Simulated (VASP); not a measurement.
# TaN (P6_3/mmc) in VASP: further runs

One crystal, TaN, is run at these levels: LDA+U; tasks: single point.

Everything below comes from runs of VASP 6.6.1. Logs are shortened: lines on timing, memory, paths and dates and some standing lists are left out, and cuts for length are marked.

## (1) The crystal as given

Symmetry: P6_3/mmc, No. 194, hexagonal system. Conventional cell: a = 3.048 Å, b = 3.048 Å, c = 4.918 Å, α = 90.00°, β = 90.00°, γ = 120.00°. Ta (site symmetry -3m) has 6 N at 2.15 Å and 2 Ta at 2.46 Å as nearest neighbours. N (site symmetry -6m2) is surrounded by 6 Ta at 2.15 Å.

## (2) Single point, LDA+U, collinear spin, typed start

Contents of INCAR:

```
PREC = Accurate
ENCUT = 520
EDIFF = 1E-6
ISMEAR = 0
SIGMA = 0.05
LREAL = False
LASPH = True
NELM = 150
ALGO = Normal
ISIF = 2
LWAVE = False
LCHARG = False
ISPIN = 2
MAGMOM = 2 2 0 0
LORBIT = 11
LMAXMIX = 4
LDAU = True
LDAUTYPE = 2
LDAUL = 2 -1
LDAUU = 1 0
LDAUJ = 0 0
LDAUPRINT = 1
GGA = CA
NBANDS = 28
```

Contents of KPOINTS:

```
Automatic mesh
0
Gamma
  7 7 4
```

Contents of POSCAR:

```
TaN
1.0
    3.0480018400      0.0000000000      0.0000000000
   -1.5240009200      2.6396470300      0.0000000000
    0.0000000000      0.0000000000      4.9179997800
Ta N
2 2
Direct
    0.0000000000      0.0000000000      0.0000000000
    0.0000000000      0.0000000000      0.5000000000
    0.3333333333      0.6666666667      0.2500000000
    0.6666666667      0.3333333333      0.7500000000
```

Potentials or basis: VASP PAW LDA potentials, release 64 (Ta_pv, N).

Started as:

```console
$ cat potpaw_LDA.64/Ta_pv/POTCAR potpaw_LDA.64/N/POTCAR > POTCAR
$ mpirun -np 1 vasp_std > vasp.out
```

OUTCAR:

```text
PREC = Accurate
   ENCUT = 520
   EDIFF = 1E-6
   ISMEAR = 0
   LREAL = False
   LASPH = True
   NELM = 150
   ISIF = 2
   ISPIN = 2
   LORBIT = 11
   GGA = CA

 ion  position               nearest neighbor table
   1  0.000  0.000  0.000-   3 2.15   4 2.15   4 2.15   3 2.15   4 2.15   3 2.15   2 2.46   2 2.46

   2  0.000  0.000  0.500-   3 2.15   4 2.15   4 2.15   3 2.15   4 2.15   3 2.15   1 2.46   1 2.46

   3  0.333  0.667  0.250-   1 2.15   2 2.15   1 2.15   2 2.15   1 2.15   2 2.15
   4  0.667  0.333  0.750-   1 2.15   2 2.15   1 2.15   2 2.15   1 2.15   2 2.15

  LATTYP: Found a hexagonal cell.
 ALAT       =     3.0480018400
 C/A-ratio  =     1.6135160142

  Lattice vectors:

 A1 = (   3.0480018400,   0.0000000000,   0.0000000000)
 A2 = (  -1.5240009200,   2.6396470300,   0.0000000000)
 A3 = (   0.0000000000,   0.0000000000,   4.9179997800)

Analysis of symmetry for initial positions (statically):
=====================================================================
 Subroutine PRICEL returns:
 Original cell was already a primitive cell.

 Routine SETGRP: Setting up the symmetry group for a
 hexagonal supercell.

 Subroutine GETGRP returns: Found 24 space group operations
 (whereof 12 operations were pure point group operations)
 out of a pool of 24 trial point group operations.

The static configuration has the point symmetry D_3d.
 The point group associated with its full space group is D_6h.

Analysis of symmetry for dynamics (positions and initial velocities):
=====================================================================
 Subroutine PRICEL returns:
 Original cell was already a primitive cell.

 Routine SETGRP: Setting up the symmetry group for a
 hexagonal supercell.

 Subroutine GETGRP returns: Found 24 space group operations
 (whereof 12 operations were pure point group operations)
 out of a pool of 24 trial point group operations.

The dynamic configuration has the point symmetry D_3d.
 The point group associated with its full space group is D_6h.

Analysis of structural, dynamic, and magnetic symmetry:
=====================================================================
 Subroutine PRICEL returns:
 Original cell was already a primitive cell.

 Routine SETGRP: Setting up the symmetry group for a
 hexagonal supercell.

 Subroutine GETGRP returns: Found 24 space group operations
 (whereof 12 operations were pure point group operations)
 out of a pool of 24 trial point group operations.

The overall configuration has the point symmetry D_3d.
 The point group associated with its full space group is D_6h.

 Subroutine INISYM returns: Found 24 space group operations
 (whereof 12 operations are pure point group operations),
 and found     1 'primitive' translations

----------------------------------------------------------------------------------------

                                     Primitive cell

  volume of cell :      39.5685

  direct lattice vectors                    reciprocal lattice vectors
     3.048001840  0.000000000  0.000000000     0.328083791  0.189419265  0.000000000
    -1.524000920  2.639647030  0.000000000     0.000000000  0.378838530  0.000000000
     0.000000000  0.000000000  4.917999780     0.000000000  0.000000000  0.203334698

  length of vectors
     3.048001840  3.048001845  4.917999780     0.378838530  0.378838530  0.203334698

  position of ions in fractional coordinates (direct lattice)
     0.000000000  0.000000000  0.000000000
     0.000000000  0.000000000  0.500000000
     0.333333333  0.666666667  0.250000000
     0.666666667  0.333333333  0.750000000

  ion indices of the primitive-cell ions
   primitive index   ion index
                 1           1
                 2           2
                 3           3
                 4           4

----------------------------------------------------------------------------------------
[... 96 lines left out ...]
   U (eV)           for each species LDAUU =   1.0  0.0
   J (eV)           for each species LDAUJ =   0.0  0.0
   GGA     = CA    functional components
   LHFCALC =     F    Hartree Fock is set to
   AEXX    =    0.0000 exact exchange contribution
   IVDW    =     0    specifies the selected vdW correction
   LEPSILON=     F    determine dielectric tensor
   LRPA    =     F    only Hartree local field effects (RPA)
 spin polarized calculation
 Gauss-broadening in eV      SIGMA  =   0.05
  energy-cutoff  :      520.00
  volume of cell :       39.57
 maximum number of plane-waves:      1087
 NGX is ok and might be reduce to    24
   NGX = 11   NGY = 11   NGZ = 19

 number of electron      32.0000002 magnetization      -0.0311824

atom =   1  type =  1  l = 2

 onsite density matrix

spin component  1

  0.2363  0.0000  0.0000  0.0101  0.0000
  0.0000  0.2682  0.0000 -0.0000  0.0101
  0.0000  0.0000  0.3767  0.0000  0.0000
  0.0101 -0.0000  0.0000  0.2682 -0.0000
  0.0000  0.0101  0.0000 -0.0000  0.2363

spin component  2

  0.2363  0.0000  0.0000  0.0101  0.0000
  0.0000  0.2682  0.0000 -0.0000  0.0101
  0.0000  0.0000  0.3767  0.0000  0.0000
  0.0101 -0.0000  0.0000  0.2682 -0.0000
  0.0000  0.0101  0.0000 -0.0000  0.2363

 occupancies and eigenvectors

  o =  0.2334  v =  0.0000  0.0000  0.0000  0.0000  0.0000  0.9604  0.0000  0.0000 -0.2787 -0.0000      0.0000  0.0000  0.0000  0.0000  0.0000  0.0000  0.0000  0.0000  0.0000  0.0000
  o =  0.2334  v =  0.0000  0.0000  0.0000  0.0000  0.0000 -0.0000  0.2787  0.0000  0.0000 -0.9604      0.0000  0.0000  0.0000  0.0000  0.0000  0.0000  0.0000  0.0000  0.0000  0.0000
  o =  0.2334  v =  0.9604  0.0000  0.0000 -0.2787 -0.0000  0.0000  0.0000  0.0000  0.0000  0.0000      0.0000  0.0000  0.0000  0.0000  0.0000  0.0000  0.0000  0.0000  0.0000  0.0000
  o =  0.2334  v = -0.0000  0.2787  0.0000  0.0000 -0.9604  0.0000  0.0000  0.0000  0.0000  0.0000      0.0000  0.0000  0.0000  0.0000  0.0000  0.0000  0.0000  0.0000  0.0000  0.0000
  o =  0.2711  v = -0.2787 -0.0000  0.0000 -0.9604 -0.0000  0.0000  0.0000  0.0000  0.0000  0.0000      0.0000  0.0000  0.0000  0.0000  0.0000  0.0000  0.0000  0.0000  0.0000  0.0000
  o =  0.2711  v = -0.0000  0.9604 -0.0000 -0.0000  0.2787  0.0000  0.0000  0.0000  0.0000  0.0000      0.0000  0.0000  0.0000  0.0000  0.0000  0.0000  0.0000  0.0000  0.0000  0.0000
  o =  0.2711  v =  0.0000  0.0000  0.0000  0.0000  0.0000 -0.2787 -0.0000  0.0000 -0.9604 -0.0000      0.0000  0.0000  0.0000  0.0000  0.0000  0.0000  0.0000  0.0000  0.0000  0.0000
  o =  0.2711  v =  0.0000  0.0000  0.0000  0.0000  0.0000 -0.0000  0.9604 -0.0000 -0.0000  0.2787      0.0000  0.0000  0.0000  0.0000  0.0000  0.0000  0.0000  0.0000  0.0000  0.0000
  o =  0.3767  v =  0.0000  0.0000  1.0000  0.0000  0.0000  0.0000  0.0000  0.0000  0.0000  0.0000      0.0000  0.0000  0.0000  0.0000  0.0000  0.0000  0.0000  0.0000  0.0000  0.0000
  o =  0.3767  v =  0.0000  0.0000  0.0000  0.0000  0.0000  0.0000  0.0000  1.0000  0.0000  0.0000      0.0000  0.0000  0.0000  0.0000  0.0000  0.0000  0.0000  0.0000  0.0000  0.0000

atom =   2  type =  1  l = 2

 onsite density matrix

spin component  1

  0.2363 -0.0000  0.0000 -0.0101  0.0000
 -0.0000  0.2682 -0.0000 -0.0000 -0.0101
  0.0000 -0.0000  0.3767 -0.0000  0.0000
 -0.0101 -0.0000 -0.0000  0.2682  0.0000
  0.0000 -0.0101  0.0000  0.0000  0.2363

spin component  2

  0.2363 -0.0000  0.0000 -0.0101  0.0000
 -0.0000  0.2682 -0.0000 -0.0000 -0.0101
  0.0000 -0.0000  0.3767 -0.0000  0.0000
 -0.0101 -0.0000 -0.0000  0.2682  0.0000
  0.0000 -0.0101  0.0000  0.0000  0.2363

 occupancies and eigenvectors

  o =  0.2334  v =  0.0000  0.0000  0.0000  0.0000  0.0000  0.9604 -0.0000  0.0000  0.2787 -0.0000      0.0000  0.0000  0.0000  0.0000  0.0000  0.0000  0.0000  0.0000  0.0000  0.0000
  o =  0.2334  v =  0.0000  0.0000  0.0000  0.0000  0.0000  0.0000  0.2787 -0.0000  0.0000  0.9604      0.0000  0.0000  0.0000  0.0000  0.0000  0.0000  0.0000  0.0000  0.0000  0.0000
  o =  0.2334  v =  0.9604 -0.0000  0.0000  0.2787 -0.0000  0.0000  0.0000  0.0000  0.0000  0.0000      0.0000  0.0000  0.0000  0.0000  0.0000  0.0000  0.0000  0.0000  0.0000  0.0000
  o =  0.2334  v =  0.0000  0.2787 -0.0000  0.0000  0.9604  0.0000  0.0000  0.0000  0.0000  0.0000      0.0000  0.0000  0.0000  0.0000  0.0000  0.0000  0.0000  0.0000  0.0000  0.0000
  o =  0.2711  v =  0.2787 -0.0000 -0.0000 -0.9604  0.0000  0.0000  0.0000  0.0000  0.0000  0.0000      0.0000  0.0000  0.0000  0.0000  0.0000  0.0000  0.0000  0.0000  0.0000  0.0000
  o =  0.2711  v =  0.0000  0.9604  0.0000 -0.0000 -0.2787  0.0000  0.0000  0.0000  0.0000  0.0000      0.0000  0.0000  0.0000  0.0000  0.0000  0.0000  0.0000  0.0000  0.0000  0.0000
  o =  0.2711  v =  0.0000  0.0000  0.0000  0.0000  0.0000  0.2787 -0.0000 -0.0000 -0.9604  0.0000      0.0000  0.0000  0.0000  0.0000  0.0000  0.0000  0.0000  0.0000  0.0000  0.0000
  o =  0.2711  v =  0.0000  0.0000  0.0000  0.0000  0.0000  0.0000  0.9604  0.0000 -0.0000 -0.2787      0.0000  0.0000  0.0000  0.0000  0.0000  0.0000  0.0000  0.0000  0.0000  0.0000
  o =  0.3767  v = -0.0000  0.0000 -1.0000  0.0000 -0.0000  0.0000  0.0000  0.0000  0.0000  0.0000      0.0000  0.0000  0.0000  0.0000  0.0000  0.0000  0.0000  0.0000  0.0000  0.0000
  o =  0.3767  v =  0.0000  0.0000  0.0000  0.0000  0.0000 -0.0000  0.0000 -1.0000  0.0000 -0.0000      0.0000  0.0000  0.0000  0.0000  0.0000  0.0000  0.0000  0.0000  0.0000  0.0000

 number of electron      32.0000002 magnetization       0.0000583

 Free energy of the ion-electron system (eV)
  ---------------------------------------------------
  ext. energy  EPLUGINS =         0.00000000
  ---------------------------------------------------
  free energy    TOTEN  =       -44.35519108 eV

  energy without entropy =      -44.35196395  energy(sigma->0) =      -44.35357752

 E-fermi :   9.8904     XC(G=0): -13.9761

 val. band max:        9.8809236720   @ k =   0.0000   0.0000   0.5000
 cond. band min:       9.9023088016   @ k =   0.4286   0.1429   0.2500
 fundamental gap:      0.0213851295
 Fermi energy:         9.8903620663

 spin component 1

 k-point     1 :       0.0000    0.0000    0.0000
  band No.  band energies     occupation
      1     -27.3137      1.00000
      2     -25.4409      1.00000
      3     -25.4409      1.00000
      4     -25.0589      1.00000
      5     -25.0589      1.00000
      6     -24.2412      1.00000
[... 733 lines left out ...]
     27      20.8107      0.00000
     28      20.8107      0.00000
 Fermi energy:         9.8903620663

 spin component 2

 k-point     1 :       0.0000    0.0000    0.0000
  band No.  band energies     occupation
      1     -27.3137      1.00000
      2     -25.4409      1.00000
      3     -25.4409      1.00000
      4     -25.0588      1.00000
      5     -25.0588      1.00000
      6     -24.2412      1.00000
[... 733 lines left out ...]
     27      20.8107      0.00000
     28      20.8107      0.00000

------------------------ aborting loop because EDIFF is reached ----------------------------------------

  FORCE on cell =-STRESS in cart. coord.  units (eV):
  Direction    XX          YY          ZZ          XY          YZ          ZX
  --------------------------------------------------------------------------------------
  -------------------------------------------------------------------------------------
  Total        4.5796245      4.5796245     25.6385795      0.0000000      0.0000000      0.0000000
  in kB      185.4346383    185.4346391   1038.1376807      0.0000000      0.0000000      0.0000000
  external PRESSURE =     469.6689860 kB  Pullay stress =       0.0000000 kB

 VOLUME and BASIS-vectors are now :
 -----------------------------------------------------------------------------
  energy-cutoff  :      520.00
  volume of cell :       39.57
      direct lattice vectors                 reciprocal lattice vectors
     3.048001840  0.000000000  0.000000000     0.328083791  0.189419265  0.000000000
    -1.524000920  2.639647030  0.000000000     0.000000000  0.378838530  0.000000000
     0.000000000  0.000000000  4.917999780     0.000000000  0.000000000  0.203334698

 POSITION                                       TOTAL-FORCE (eV/Angst)
 -----------------------------------------------------------------------------------
      0.00000      0.00000      0.00000        -0.000000      0.000000      0.000000
      0.00000      0.00000      2.45900        -0.000000      0.000000      0.000000
     -0.00000      1.75976      1.22950        -0.000000     -0.000000      0.000000
      1.52400      0.87988      3.68850         0.000000      0.000000      0.000000
 -----------------------------------------------------------------------------------
    total drift:                               -0.000000      0.000000      0.000000

  FREE ENERGIE OF THE ION-ELECTRON SYSTEM (eV)
  ---------------------------------------------------
  free  energy   TOTEN  =       -44.3551910834 eV

  energy  without entropy=      -44.3519639473  energy(sigma->0) =      -44.35357752

 total charge

# of ion       s       p       d       tot
------------------------------------------
    1        0.333   6.300   2.712   9.345
    2        0.333   6.300   2.712   9.345
    3        1.225   2.565   0.000   3.790
    4        1.225   2.565   0.000   3.790
--------------------------------------------------
tot          3.117  17.731   5.424  26.271

 magnetization (x)

# of ion       s       p       d       tot
------------------------------------------
    1        0.000  -0.000   0.000   0.000
    2        0.000  -0.000   0.000   0.000
    3       -0.000  -0.000   0.000  -0.000
    4       -0.000  -0.000   0.000  -0.000
--------------------------------------------------
tot          0.000  -0.000   0.000   0.000
```

Run time: 20 s. Hardware: 1 thread of Intel Xeon 6975P-C (Granite Rapids), shared host; peak memory 0.17 GiB.

Results:

| Property | Result |
| --- | --- |
| Free energy | -44.3552 eV |
| Pressure | 47.0 GPa |
| Band gap on the k mesh | none (metal or under the smearing width) |
| Net moment | 0.00 μB per cell |
| Valence electrons inside the program's atomic spheres | Ta 9.35; N 3.79 |

Eigenvalues of the final occupation matrices:
```
    site  spin  trace               eigenvalues
site 1 d     1   1.39  0.23 0.23 0.27 0.27 0.38
site 1 d     2   1.39  0.23 0.23 0.27 0.27 0.38
site 2 d     1   1.39  0.23 0.23 0.27 0.27 0.38
site 2 d     2   1.39  0.23 0.23 0.27 0.27 0.38
```

Caveat: the pressure on the cell as given is tens of GPa. The state reached can hang on the start; a lower one may exist.

## (3) Single point, LDA+U, collinear spin, zero start

Contents of INCAR:

```
PREC     = Accurate       # precision mode
ENCUT    = 520            # plane-wave cutoff, eV
EDIFF    = 1E-6           # SCF threshold, eV
ISMEAR   = 0              # smearing method
SIGMA    = 0.05           # smearing width, eV
LREAL    = False          # projectors in reciprocal space
LASPH    = True           # aspherical terms in the spheres
NELM     = 150            # most SCF steps
ALGO     = Normal         # electronic algorithm
ISIF     = 2              # what is computed and relaxed
LWAVE    = False          # write WAVECAR
LCHARG   = False          # write CHGCAR
ISPIN    = 2              # spin polarisation
MAGMOM   = 0 0 0 0        # initial moments
LORBIT   = 11             # projections on sites
LMAXMIX  = 4              # l up to which the mixer works
LDAU     = True           # DFT+U
LDAUTYPE = 2            
LDAUL    = 2 -1           # shell
LDAUU    = 1 0            # U, eV
LDAUJ    = 0 0          
LDAUPRINT= 1            
NBANDS   = 28             # bands
```

Contents of KPOINTS:

```
regular mesh
0
Gamma
  7 7 4
```

POSCAR is that of step 2.

Potentials or basis: VASP PAW LDA potentials, release 64 (Ta_pv, N).

Started as:

```console
$ cat potpaw_LDA.64/Ta_pv/POTCAR potpaw_LDA.64/N/POTCAR > POTCAR
$ mpirun -np 1 vasp_std > vasp.out
```

It took 18 s on 1 thread of Intel Xeon 6975P-C (Granite Rapids), shared host; peak memory 0.17 GiB.

The run converged. Its results:

```
Free energy                                           : -44.3552 eV
Pressure                                              : 47.0 GPa
Band gap on the k mesh                                : none (metal or under the smearing width)
Net moment                                            : 0.00 μB per cell
Valence electrons inside the program's atomic spheres : Ta 9.35; N 3.79
```

Stress tensor (GPa, compression positive):
```
 18.54   0.00   0.00
  0.00  18.54   0.00
  0.00   0.00 103.81
```

Levels at points of the mesh, in eV from the Fermi level:
Spin up:
| k point | band 12 | band 13 | band 14 | band 15 | band 16 | band 17 | band 18 | band 19 | band 20 | band 21 |
| --- | --- | --- | --- | --- | --- | --- | --- | --- | --- | --- |
| (0.00, 0.00, 0.00) | -5.33 | -3.65 | -3.65 | -3.63 | -1.86 | -1.86 | -0.61 | -0.61 | 2.91 | 4.34 |
| (0.00, 0.00, 0.50) | -6.38 | -6.38 | -6.38 | -0.01 | -0.01 | 0.02 | 0.02 | 0.02 | 0.02 | 4.63 |
Spin down:
```tsv
k point	band 12	band 13	band 14	band 15	band 16	band 17	band 18	band 19	band 20	band 21
(0.00, 0.00, 0.00)	-5.33	-3.65	-3.65	-3.63	-1.86	-1.86	-0.61	-0.61	2.91	4.34
(0.00, 0.00, 0.50)	-6.38	-6.38	-6.38	-0.01	-0.01	0.02	0.02	0.02	0.02	4.63
```

Eigenvalues of the final occupation matrices:
```
    site  spin  trace               eigenvalues
site 1 d     1   1.39  0.23 0.23 0.27 0.27 0.38
site 1 d     2   1.39  0.23 0.23 0.27 0.27 0.38
site 2 d     1   1.39  0.23 0.23 0.27 0.27 0.38
site 2 d     2   1.39  0.23 0.23 0.27 0.27 0.38
```

Caveat: the pressure on the cell as given is tens of GPa.
